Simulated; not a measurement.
## Al3Pd under changes of volume

One of the cells (15.371 Å³/atom); the others are scaled copies at fixed shape and fractional positions:

```
Pd Al
1.0
     3.94691    0.00000    0.00000
     0.00000    3.94691    0.00000
     0.00000    0.00000    3.94691
Pd Al
1 3
Cartesian
  0.0000 0.0000 0.0000
  1.9735 1.9735 0.0000
  1.9735 0.0000 1.9735
  0.0000 1.9735 1.9735
```

The cell comes from a database or a generator and needn't be the stable form of this composition.

| Quantity | Value |
| --- | --- |
| Program | unnamed code |
| Functional | LDA |
| Potentials or basis | all-electron LAPW, scalar-relativistic |
| Cutoff | 189 eV (chosen from the basis error) |
| Basis error allowed | 0.002 eV/atom |
| k mesh | 7 × 7 × 7 |
| Occupations | fermi-dirac, width 0.05 eV |
| Spin | no spin polarisation |

| volume (Å³/atom) | energy over the lowest point (meV/atom) | pressure (GPa) |
| --- | --- | --- |
| 14.449 | 1.98 | 2.4 |
| 14.756 | 0.00 | -0.3 |
| 15.064 | 2.93 | -2.7 |
| 15.371 | 10.20 | -4.8 |
| 15.679 | 21.35 | -6.7 |
| 15.986 | 35.92 | -8.4 |
| 16.294 | ? | ? |

**Question.** What does the run at 16.294 Å³/atom give?

**Answer.** Energy over the lowest point 53.56 meV/atom; pressure -9.9 GPa.

Worked out: A Birch-Murnaghan fit of order 3 (a polynomial in V^(-2/3)) to the other rows has its minimum at 14.72 Å³/atom with B0 = V·E''(V) = 124 GPa and B' = 4.7. It gives 53.59 meV/atom at 16.294 Å³/atom, against the run's 53.56, and -dE/dV = -9.9 GPa, against -9.9.

Energies are extrapolated to zero smearing.

Cost: 7 timed runs behind this (LDA single point; inputs of 4 atoms) needed 5.2 to 5.8 s of wall time each (median 5.6 s), on 2 threads of Arm Neoverse V1. Launch command: `dft run input.yaml --threads 2 --pin off --max-ram 8192MiB --backend cpu --events-out ev --progress --plain --runs-dir out`. The hosts were shared with other jobs. The program was a development build.
